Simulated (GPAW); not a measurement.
# MnGaGe (P4/nmm) in GPAW: equation of state with LDA

Aim: the equation of state of MnGaGe with LDA.

All numbers are computed with GPAW 26.7.0; they aren't measurements. Logs are shortened: lines on timing, memory, paths and dates and some standing lists are left out, and cuts for length are marked. The log counts tension as positive stress, the text compression.

## Step 1: The structure

It takes space group P4/nmm (No. 129, tetragonal). Conventional cell: a = 3.946 Å, b = 3.946 Å, c = 5.911 Å, α = 90.00°, β = 90.00°, γ = 90.00°. Ge (site symmetry 4mm) is surrounded by 5 Ga at 2.50 to 2.79 Å and 4 Mn at 2.58 Å. Ga (site symmetry 4mm) is surrounded by 5 Ge at 2.50 to 2.79 Å and 4 Mn at 2.64 Å. Mn (site symmetry -4m2) has 4 Ge at 2.58 Å and 4 Ga at 2.64 Å and 4 Mn at 2.79 Å as nearest neighbours.

The cell is a database's computed one.

## Step 2: Equation of state, LDA, collinear spin, ferromagnetic start

Contents of run.py:

```python
from ase import Atoms
from ase.eos import EquationOfState
from ase.io import Trajectory
from ase.units import GPa
from gpaw import GPAW, PW

atoms = Atoms(['Ge', 'Ge', 'Ga', 'Ga', 'Mn', 'Mn'],
              cell=[[3.945957, 0.0, 0.0],
                    [0.0, 3.945957, 0.0],
                    [0.0, 0.0, 5.910882]],
              scaled_positions=[[0.5, 0.0, 0.719053],
                                [0.0, 0.5, 0.280947],
                                [0.5, 0.0, 0.296227],
                                [0.0, 0.5, 0.703773],
                                [0.5, 0.5, 0.0],
                                [0.0, 0.0, 0.0]],
              pbc=True)
atoms.set_initial_magnetic_moments([0.0, 0.0, 0.0, 0.0, 4.0, 4.0])

traj = Trajectory('eos.traj', 'w')
volumes, energies = [], []
for x in [0.94, 0.96, 0.98, 1.0, 1.02, 1.04, 1.06]:
    a = atoms.copy()
    a.set_cell(atoms.cell * x**(1 / 3), scale_atoms=True)
    calc = GPAW(mode=PW(600),
                xc='LDA',
                kpts={'size': (5, 5, 3), 'gamma': True},
                occupations={'name': 'fermi-dirac', 'width': 0.05},
                nbands=41,
                convergence={'density': 1e-05, 'energy': 1e-05},
                maxiter=150,
                txt=f'eos-{x:.2f}.txt')
    a.calc = calc
    energies.append(a.get_potential_energy(force_consistent=True))
    volumes.append(a.get_volume())
    p = -a.get_stress()[:3].mean() / GPa
    calc.write(f'eos-{x:.2f}.gpw')
    traj.write(a)
    print(f'{x:.2f} {volumes[-1]:10.4f} A^3 {energies[-1]:14.6f} eV {p:9.3f} GPa', flush=True)

v0, e0, B = EquationOfState(volumes, energies, eos='birchmurnaghan').fit()
print(f'V0 = {v0:.4f} A^3, E0 = {e0:.6f} eV, B0 = {B / GPa:.2f} GPa')
```

Potentials or basis: the program's PAW data sets (release 1.2.1) made for this functional, pw.

Started as:

```bash
$ OMP_NUM_THREADS=1 python run.py
```

What it wrote:

```text
__  _  _
 | _ |_)|_||  |
 |__||  | ||/\| - 26.7.0

Input parameters:
  mode=PW(ecut=600.0),
  convergence={'density': 1e-05, 'energy': 1e-05},
  kpts=MonkhorstPack(size=(5, 5, 3), gamma=True),
  maxiter=150,
  nbands=41,
  occupations=Occupations(name='fermi-dirac', width=0.05),
  xc=XC(name='LDA')

Diagonalizing LCAO Hamiltonian
Converting LCAO to pw mode
   .---------.
  /|         |
 * |         |
 |Ga         |
 | |  Ge     |
 | |         |
 |Ge         |
 | .--Ga-----.
 |/    Mn   /
 Mn--------*

Atoms  # Å, Bohr magnetons
|   | symbol |        x |        y |        z |    initial magnetic moments |
|---|--------|----------|----------|----------|-----------------------------|
| 0 |     Ge | 1.946313 | 0.000000 | 4.192795 | ( 0.0000,  0.0000,  0.0000) |
| 1 |     Ge | 0.000000 | 1.946313 | 1.638201 | ( 0.0000,  0.0000,  0.0000) |
| 2 |     Ga | 1.946313 | 0.000000 | 1.727298 | ( 0.0000,  0.0000,  0.0000) |
| 3 |     Ga | 0.000000 | 1.946313 | 4.103697 | ( 0.0000,  0.0000,  0.0000) |
| 4 |     Mn | 1.946313 | 1.946313 | 0.000000 | ( 0.0000,  0.0000,  4.0000) |
| 5 |     Mn | 0.000000 | 0.000000 | 0.000000 | ( 0.0000,  0.0000,  4.0000) |

Unit cell  # Å
| periodic |        x |        y |        z |  lengths |    angles |
|----------|----------|----------|----------|----------|-----------|
|      yes | 3.892627 | 0.000000 | 0.000000 | 3.892627 | 90.000000 |
|      yes | 0.000000 | 3.892627 | 0.000000 | 3.892627 | 90.000000 |
|      yes | 0.000000 | 0.000000 | 5.830995 | 5.830995 | 90.000000 |

Number of symmetries: 8
Symmetry operations  # r_c * U_cc + t_c -> r_c
|   | kind |            matrix            |
|---|------|------------------------------|
| 0 |  E   |  1, 0, 0,  0, 1, 0,  0, 0, 1 |
| 1 |  σ   |  1, 0, 0,  0,-1, 0,  0, 0, 1 |
| 2 |  C2  |  0, 1, 0,  1, 0, 0,  0, 0,-1 |
| 3 |  S4  |  0, 1, 0, -1, 0, 0,  0, 0,-1 |
| 4 |  S4  |  0,-1, 0,  1, 0, 0,  0, 0,-1 |
| 5 |  C2  |  0,-1, 0, -1, 0, 0,  0, 0,-1 |
| 6 |  σ   | -1, 0, 0,  0, 1, 0,  0, 0, 1 |
| 7 |  C2  | -1, 0, 0,  0,-1, 0,  0, 0, 1 |

BZ-sampling:
  Number of BZ points: 75
  Number of IBZ points: 12

  Monkhorst-Pack size: [5, 5, 3]
  Monkhorst-Pack shift: [0, 0, 0]

K-points  # in reciprocal-cell coordinates
|     |                                coordinates |     weight |
|-----|--------------------------------------------|------------|
|   0 | (  0.00000000,   0.00000000,   0.00000000) | 0.01333333 |
|   1 | (  0.00000000,   0.00000000,   0.33333333) | 0.02666667 |
|   2 | (  0.20000000,   0.00000000,   0.00000000) | 0.05333333 |
|   3 | (  0.20000000,   0.00000000,   0.33333333) | 0.10666667 |
|   4 | (  0.20000000,   0.20000000,   0.00000000) | 0.05333333 |
|   5 | (  0.20000000,   0.20000000,   0.33333333) | 0.10666667 |
|   6 | (  0.40000000,   0.00000000,   0.00000000) | 0.05333333 |
|   7 | (  0.40000000,   0.00000000,   0.33333333) | 0.10666667 |
|   8 | (  0.40000000,   0.20000000,   0.00000000) | 0.10666667 |
|   9 | (  0.40000000,   0.20000000,   0.33333333) | 0.21333333 |
| ... |                                            |            |
|  11 | (  0.40000000,   0.40000000,   0.33333333) | 0.10666667 |

[... 101 lines left out ...]
  Converge bands: occupied
  niter=2

density mixing:
  MSR1-Mixer
  Pratt-step length: 0.05
  Maximum mixing coefficient: 0.75
  Old densities: 10
  SVD Regularization: 0.005
  Good broyden scale: 1.0
  Trust region scale: 1.0
  Backstep threshold: 4.0
  History deletion threshold: 6.0
  Fourier metric: weight=20.0, sigma=0.015

occupation numbers:
  Fermi-Dirac:
    width: 0.0500  # eV

poisson solver:
  ecut: 4800.0  # eV

xc functional:
  name: None

convergence criteria:
- Maximum integral of absolute [dens]ity change: 1e-05 electrons / valence electron
- Maximum [total energy] change in last 3 cyles: 1e-05 eV / valence electron
- Maximum integral of absolute [eigenst]ate change: 4e-08 eV^2 / valence electron
maximum number of iterations: 150

SCF iterations
|iter     | |      energy | eigst |  dens |  magmom |
|---------|-|-------------|-------|-------|---------|
|iter:   1| |  -40.674103 | +0.31 |       |  +8.0180|
|iter:   2| |  -39.841417 | -1.76 | -0.81 |  +7.8600|
|iter:   3| |  -39.444306 | -2.01 | -0.89 |  +7.0489|
|iter:   4| |  -39.746637 | -2.88 | -1.10 |  +5.7884|
|iter:   5| |  -39.901870 | -2.69 | -1.37 |  +4.5424|
|iter:   6| |  -39.938454 | -3.34 | -1.76 |  +4.0097|
|iter:   7| |  -39.965529 | -3.28 | -1.97 |  +3.4829|
|iter:   8| |  -39.965566 | -3.93 | -2.18 |  +3.3367|
|iter:   9| |  -39.965724c| -4.94 | -2.70 |  +3.4231|
|iter:  10| |  -39.965784c| -6.00 | -3.18 |  +3.4169|
|iter:  11| |  -39.965765c| -7.16 | -3.85 |  +3.4211|
|iter:  12| |  -39.965763c| -7.83c| -3.84 |  +3.4210|
|iter:  13| |  -39.965772c| -8.14c| -4.17 |  +3.4195|
|iter:  14| |  -39.965771c| -8.32c| -4.13 |  +3.4195|
|iter:  15| |  -39.965769c| -8.23c| -4.98 |  +3.4197|
|iter:  16| |  -39.965770c| -9.05c| -5.39c|  +3.4195|

Converged in 16 steps
Energy contributions relative to reference atoms: (reference = -282562.691582)

Energy contributions:
  Kinetic:          58.883765
  Coulomb:         -47.594268
  Zero:              0.401576
  External:          0.000000
  Xc:              -51.640156
  Entropy:          -0.033374
  Spinorbit:         0.000000
  ----------------------------
  Free energy:     -39.982457
  Extrapolated:    -39.965770

dipole moment: (-31.553160, -31.553160, -26.351823)  # |e|*Ang

Total magnetic moment: (0.000000, 0.000000, 3.419503)

Local magnetic moments
|        x |        y |         z |
|----------|----------|-----------|
| 0.000000 | 0.000000 | -0.033112 |  # Ge   0
| 0.000000 | 0.000000 | -0.033112 |  # Ge   1
| 0.000000 | 0.000000 | -0.025171 |  # Ga   2
| 0.000000 | 0.000000 | -0.025171 |  # Ga   3
| 0.000000 | 0.000000 |  1.728713 |  # Mn   4
| 0.000000 | 0.000000 |  1.728713 |  # Mn   5

Fermi level: 8.768
Eigenvalues  # (at kpt = [0.000, 0.000, 0.000])
| band index |      eig [eV] | occ [0-1] |      eig [eV] | occ [0-1] |
|------------|---------------|-----------|---------------|-----------|
|          0 |       -70.496 |     1.000 |       -68.657 |     1.000 |
|        ... |               |           |               |           |
|         15 |         5.909 |     1.000 |         5.957 |     1.000 |
|         16 |         5.909 |     1.000 |         6.582 |     1.000 |
|         17 |         6.211 |     1.000 |         6.875 |     1.000 |
|         18 |         7.001 |     1.000 |         8.087 |     1.000 |
|         19 |         7.279 |     1.000 |         8.253 |     1.000 |
|         20 |         7.527 |     1.000 |         8.325 |     1.000 |
|         21 |         7.527 |     1.000 |         9.096 |     0.001 |
|         22 |         8.185 |     1.000 |         9.096 |     0.001 |
|         23 |         8.254 |     1.000 |        10.132 |     0.000 |
|         24 |         9.210 |     0.000 |        10.513 |     0.000 |
|         25 |        11.547 |     0.000 |        12.322 |     0.000 |
|         26 |        11.547 |     0.000 |        12.322 |     0.000 |
|         27 |        12.680 |     0.000 |        13.199 |     0.000 |
|         28 |        12.758 |     0.000 |        13.410 |     0.000 |
|         29 |        13.708 |     0.000 |        13.913 |     0.000 |
|        ... |               |           |               |           |
|         40 |        21.314 |     0.000 |        21.390 |     0.000 |

No gap
No difference between direct/indirect transitions

Stress tensor  # eV/Ang^3
|        x |        y |        z |
|----------|----------|----------|
| 0.036373 | 0.000000 | 0.000000 |
| 0.000000 | 0.036373 | 0.000000 |
| 0.000000 | 0.000000 | 0.049023 |

# Writing to eos-0.96.gpw (mode='')
```

stdout:

```text
0.94    86.5137 A^3     -40.043544 eV    -4.065 GPa
0.96    88.3544 A^3     -39.982457 eV    -6.503 GPa
0.98    90.1951 A^3     -39.896061 eV    -8.532 GPa
1.00    92.0358 A^3     -39.789382 eV    -9.945 GPa
1.02    93.8766 A^3     -39.668246 eV   -11.223 GPa
1.04    95.7173 A^3     -39.532232 eV   -12.464 GPa
1.06    97.5580 A^3     -39.382506 eV   -13.639 GPa
<dir> UserWarning: The minimum volume of your fit is not in your volumes.  You may not have a minimum in your dataset!
  warnings.warn(
V0 = 83.6091 A^3, E0 = -40.084266 eV, B0 = 139.01 GPa
```

eos-1.00.txt:

```text
SCF iterations
|iter     | |      energy | eigst |  dens |  magmom |
|---------|-|-------------|-------|-------|---------|
|iter:   1| |  -40.540817 | +0.28 |       |  +8.0180|
|iter:   2| |  -39.717685 | -1.77 | -0.82 |  +7.8678|
|iter:   3| |  -39.311090 | -2.01 | -0.91 |  +7.1969|
|iter:   4| |  -39.550184 | -2.97 | -1.11 |  +6.1099|
|iter:   5| |  -39.716934 | -2.87 | -1.32 |  +4.9222|
[... 61 lines left out ...]
|        ... |               |           |               |           |
|         40 |        21.951 |     0.000 |        22.188 |     0.000 |

No gap
No difference between direct/indirect transitions

Stress tensor  # eV/Ang^3
|         x |        y |         z |
|-----------|----------|-----------|
|  0.058899 | 0.000000 | -0.000000 |
|  0.000000 | 0.058899 |  0.000000 |
| -0.000000 | 0.000000 |  0.068416 |

# Writing to eos-1.00.gpw (mode='')
```

It took 8.3 min on 1 thread of Arm Neoverse V2, shared host; peak memory 0.65 GiB.

Results:

```
Equilibrium volume                        : 13.93 Å³/atom (rough: see the caveat)
Bulk modulus at fixed shape and positions : 139 GPa (rough)
```

Energy against volume, from the lowest point:
```
volume (Å³/atom)  energy (meV/atom)
          14.419               0.00
          14.726              10.18
          15.033              24.58
          15.339              42.36
          15.646              62.55
          15.953              85.22
          16.260             110.17
```

Caveat: the minimum lies near or beyond the end of the volumes run; the cell was scaled at fixed shape and fractional positions, which overstates the stiffness of a crystal with free parameters, most of all of layers and chains.
